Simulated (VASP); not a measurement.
An input for VASP 6.6.1 (SnSb):

File run.py:

```python
from ase.calculators.vasp import Vasp
from ase.eos import EquationOfState
from ase.io import Trajectory
from ase.io import read
from ase.units import GPa

atoms = read('SnSb.cif', primitive_cell=True, subtrans_included=False)
calc = Vasp(
    directory='calc',
    pp='PBE',
    setups='recommended',
    prec='Accurate',
    encut=520,
    ediff=1e-06,
    ismear=-1,
    sigma=0.05,
    lreal=False,
    lasph=True,
    nelm=94,
    algo='Normal',
    isif=2,
    lwave=False,
    lcharg=False,
    gga='ZZ',
    ivdw=11,
    kpts=[8, 8, 8],
    gamma=True,
)
atoms.calc = calc
cell = atoms.cell.copy()
volumes, energies = [], []
traj = Trajectory('eos.traj', 'w')
for x in [0.94, 0.96, 0.98, 1.0, 1.02, 1.04, 1.06]:
    atoms.set_cell(cell * x ** (1 / 3), scale_atoms=True)
    volumes.append(atoms.get_volume())
    energies.append(atoms.get_potential_energy())
    traj.write(atoms)
    print(f'{x:5.2f} {volumes[-1]:12.5f} {energies[-1]:14.6f}')

v0, e0, B = EquationOfState(volumes, energies, eos='murnaghan').fit()
print(f'V0 = {v0:.4f} A^3, E0 = {e0:.6f} eV, B = {B / GPa:.2f} GPa')
```

The input SnSb.cif:

```cif
data_SnSb
_cell_length_a 6.13000000
_cell_length_b 6.13000000
_cell_length_c 6.13000000
_cell_angle_alpha 90.00000000
_cell_angle_beta 90.00000000
_cell_angle_gamma 90.00000000
_space_group_name_H-M_alt 'Fm-3m'
_space_group_name_Hall '-F 4 2 3'
_space_group_IT_number 225
loop_
_space_group_symop_operation_xyz
'x,y,z'
'-x,-y,-z'
'-y,x,z'
'y,-x,-z'
'-x,-y,z'
'x,y,-z'
'y,-x,z'
'-y,x,-z'
'x,-y,-z'
'-x,y,z'
'-y,-x,-z'
'y,x,z'
'-x,y,-z'
'x,-y,z'
'y,x,-z'
'-y,-x,z'
'z,x,y'
'-z,-x,-y'
'z,-y,x'
'-z,y,-x'
'z,-x,-y'
'-z,x,y'
'z,y,-x'
'-z,-y,x'
'-z,x,-y'
'z,-x,y'
'-z,-y,-x'
'z,y,x'
'-z,-x,y'
'z,x,-y'
'-z,y,x'
'z,-y,-x'
'y,z,x'
'-y,-z,-x'
'x,z,-y'
'-x,-z,y'
'-y,z,-x'
'y,-z,x'
'-x,z,y'
'x,-z,-y'
'-y,-z,x'
'y,z,-x'
'-x,-z,-y'
'x,z,y'
'y,-z,-x'
'-y,z,x'
'x,-z,y'
'-x,z,-y'
'x,y+1/2,z+1/2'
'-x,-y+1/2,-z+1/2'
'-y,x+1/2,z+1/2'
'y,-x+1/2,-z+1/2'
'-x,-y+1/2,z+1/2'
'x,y+1/2,-z+1/2'
'y,-x+1/2,z+1/2'
'-y,x+1/2,-z+1/2'
'x,-y+1/2,-z+1/2'
'-x,y+1/2,z+1/2'
'-y,-x+1/2,-z+1/2'
[... 41 lines left out ...]
'-x+1/2,-y,z+1/2'
'x+1/2,y,-z+1/2'
'y+1/2,-x,z+1/2'
'-y+1/2,x,-z+1/2'
'x+1/2,-y,-z+1/2'
'-x+1/2,y,z+1/2'
'-y+1/2,-x,-z+1/2'
'y+1/2,x,z+1/2'
'-x+1/2,y,-z+1/2'
'x+1/2,-y,z+1/2'
'y+1/2,x,-z+1/2'
'-y+1/2,-x,z+1/2'
'z+1/2,x,y+1/2'
'-z+1/2,-x,-y+1/2'
'z+1/2,-y,x+1/2'
'-z+1/2,y,-x+1/2'
'z+1/2,-x,-y+1/2'
'-z+1/2,x,y+1/2'
'z+1/2,y,-x+1/2'
'-z+1/2,-y,x+1/2'
'-z+1/2,x,-y+1/2'
'z+1/2,-x,y+1/2'
'-z+1/2,-y,-x+1/2'
'z+1/2,y,x+1/2'
'-z+1/2,-x,y+1/2'
'z+1/2,x,-y+1/2'
'-z+1/2,y,x+1/2'
'z+1/2,-y,-x+1/2'
'y+1/2,z,x+1/2'
'-y+1/2,-z,-x+1/2'
'x+1/2,z,-y+1/2'
'-x+1/2,-z,y+1/2'
'-y+1/2,z,-x+1/2'
'y+1/2,-z,x+1/2'
'-x+1/2,z,y+1/2'
'x+1/2,-z,-y+1/2'
'-y+1/2,-z,x+1/2'
'y+1/2,z,-x+1/2'
'-x+1/2,-z,-y+1/2'
'x+1/2,z,y+1/2'
'y+1/2,-z,-x+1/2'
'-y+1/2,z,x+1/2'
'x+1/2,-z,y+1/2'
'-x+1/2,z,-y+1/2'
'x+1/2,y+1/2,z'
'-x+1/2,-y+1/2,-z'
'-y+1/2,x+1/2,z'
'y+1/2,-x+1/2,-z'
'-x+1/2,-y+1/2,z'
'x+1/2,y+1/2,-z'
'y+1/2,-x+1/2,z'
'-y+1/2,x+1/2,-z'
'x+1/2,-y+1/2,-z'
'-x+1/2,y+1/2,z'
'-y+1/2,-x+1/2,-z'
'y+1/2,x+1/2,z'
'-x+1/2,y+1/2,-z'
'x+1/2,-y+1/2,z'
'y+1/2,x+1/2,-z'
'-y+1/2,-x+1/2,z'
'z+1/2,x+1/2,y'
'-z+1/2,-x+1/2,-y'
'z+1/2,-y+1/2,x'
'-z+1/2,y+1/2,-x'
'z+1/2,-x+1/2,-y'
'-z+1/2,x+1/2,y'
'z+1/2,y+1/2,-x'
'-z+1/2,-y+1/2,x'
'-z+1/2,x+1/2,-y'
'z+1/2,-x+1/2,y'
'-z+1/2,-y+1/2,-x'
'z+1/2,y+1/2,x'
'-z+1/2,-x+1/2,y'
'z+1/2,x+1/2,-y'
'-z+1/2,y+1/2,x'
'z+1/2,-y+1/2,-x'
'y+1/2,z+1/2,x'
'-y+1/2,-z+1/2,-x'
'x+1/2,z+1/2,-y'
'-x+1/2,-z+1/2,y'
'-y+1/2,z+1/2,-x'
'y+1/2,-z+1/2,x'
'-x+1/2,z+1/2,y'
'x+1/2,-z+1/2,-y'
'-y+1/2,-z+1/2,x'
'y+1/2,z+1/2,-x'
'-x+1/2,-z+1/2,-y'
'x+1/2,z+1/2,y'
'y+1/2,-z+1/2,-x'
'-y+1/2,z+1/2,x'
'x+1/2,-z+1/2,y'
'-x+1/2,z+1/2,-y'
loop_
_atom_site_label
_atom_site_type_symbol
_atom_site_symmetry_multiplicity
_atom_site_Wyckoff_symbol
_atom_site_fract_x
_atom_site_fract_y
_atom_site_fract_z
_atom_site_occupancy
Sb1 Sb 4 b 0.5000000000 0.0000000000 0.0000000000 1
Sn1 Sn 4 a 0.0000000000 0.0000000000 0.0000000000 1
```

Potentials or basis: VASP PAW PBE potentials, release 64 (Sb, Sn_d).

Command:

```console
$ python run.py
```

What does the program do with it?

The run stopped without a result. It printed:

Output:

```text
Traceback (most recent call last):
  ...
ase.calculators.calculator.CalculationFailed: vasp in <dir> returned an error: 1 stderr is in vasp.out
```

OUTCAR:

```text
ENCUT = 520.000000
   EDIFF = 1.00e-06
   GGA = ZZ
   PREC = Accurate
   ISIF = 2
   ISMEAR = -1
   NELM = 94
   IVDW = 11
   LASPH = .TRUE.
   LREAL = .FALSE.
```

Among its messages:

```text
Error: One of the selected functionals does not exist. ---->  I REFUSE TO CONTINUE WITH THIS SICK JOB ... BYE!!! <----
```

Time and hardware: the PBE+D3 equation of state behind this (2 atoms in its input) lasted 3.7 s of wall time on one MPI rank of Intel Xeon 6975P-C (Granite Rapids). The host was shared, so the time is rough.
